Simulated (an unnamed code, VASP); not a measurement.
# Two plane-wave programs on RbCl

```
Rb Cl
1.0
     3.88487    0.00000    0.00000
     0.00000    3.88487    0.00000
     0.00000    0.00000    3.88487
Rb Cl
1 1
Direct
  0.00000 0.00000 0.00000
  0.50000 0.50000 0.50000
```

Measurements of this composition are mostly on another form, of space group No. 225.

Alike in both runs: functional PBEsol; k mesh 6 × 6 × 6; occupations gaussian, width 0.02 eV; no spin polarisation.

The unnamed code relaxed the structure, and its values are those at the end. VASP's run is a single point on that final structure, the one shown.

|  | VASP | unnamed code |
| --- | --- | --- |
| version | VASP 6.6.1 | unnamed code |
| potentials or method | VASP PAW PBE potentials, release 64 (Rb_sv, Cl) | scalar-relativistic, plane waves, PAW |
| plane-wave cutoff (eV) | 520 | 420 |
| valence electrons in the cell | 16 | 16 |

The unnamed code gave:

- gap on the k mesh at the Fermi level (eV): 4.95
- least direct gap on the mesh (eV): 5.04
- pressure (GPa): 0.0

Problem. Which values does VASP return?

Solution. gap on the k mesh at the Fermi level (eV): 4.94; least direct gap on the mesh (eV): 5.03; pressure (GPa): 0.1.

With one functional, cell and mesh, what is left measures potentials, basis and numerics.

Caveats: the PAW data sets were made with another functional, which shifts forces and pressure a little (VASP). A k mesh can miss the band edges. PBEsol gaps usually lie below the measured ones, often by a third to a half.

Run times:

- unnamed code: 5.7 s of wall time on 1 thread of an Intel Xeon Platinum 8375C (Ice Lake), started by `dft run input.yaml --threads 1 --pin off --max-ram 2048MiB --backend cpu --events-out ev --progress --plain --runs-dir out`.

Each run was timed once on a shared host, so it is rough. The unnamed code's time covers its whole relaxation, of 4 steps. The unnamed code was a development build. These times show the scale of the cost.
